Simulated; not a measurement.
The elements of this relaxed trial crystal are hidden behind letters.

```
lattice vectors (Å)
  -2.6250    2.6250    2.6856
   2.6250   -2.6250    2.6856
   2.6250    2.6250   -2.6856
fractional positions
X 0.5000 0.5000 0.0000
Z 0.7500 0.2500 0.5000
Z 0.2500 0.7500 0.5000
```

Level of theory: DFT PBE, scalar-relativistic, plane waves, PAW. Settings of the last relaxation (3-atom cell): 420 eV, 12×12×12 k points, Gaussian smearing of 0.10 eV, no spin polarisation.

```
Space group                                 : I4/mmm (No. 139)
Conventional cell                           : a = 5.250 Å, c = 5.371 Å
Volume per atom                             : 24.67 Å³
Density                                     : 5.17 g/cm³
Formation energy                            : +0.07 eV/atom
Gap on the 12×12×12 mesh of the 3-atom cell : 0 eV (a metal)
```

Energies are uncorrected and count from the elements' standard states at the same level.

Q: X is a p-block element of period 4 and Z is a p-block element of period 4. Which elements are they?

A: X = Ge, Z = Se, so the formula is GeSe2. Density times volume gives a mean mass of 5.17 × 24.67/1.6605 = 76.8 u per atom, and this set has 76.9 u. Among the elements that the hints allow, noble gases aside, only these give it. Ge is surrounded by 8 Se at 2.95 Å; around Se lie 2 Se at 2.69 Å and 4 Ge at 2.95 Å.

A structure relaxed within its symmetry needn't be a true minimum. Another cell of GeSe2 relaxed alike, in I-42d (a cell as deposited in COD), lies 0.33 eV/atom lower, so this cell isn't the stable form at this level.

Wall times, where recorded: PBE single point (3 atoms), 2.4 s; PBE cell relaxation (3 runs, 3 to 6 atoms), 22 to 60 s each. They ran on one thread of Intel Xeon 6975P-C (Granite Rapids). Launch command: `dft run input.yaml --threads 1 --pin off --max-ram 2560MiB --backend cpu --events-out ev --progress --plain --runs-dir out`. Each time covers all that its run computed. The hosts were shared, so the times are rough. The program was a development build.
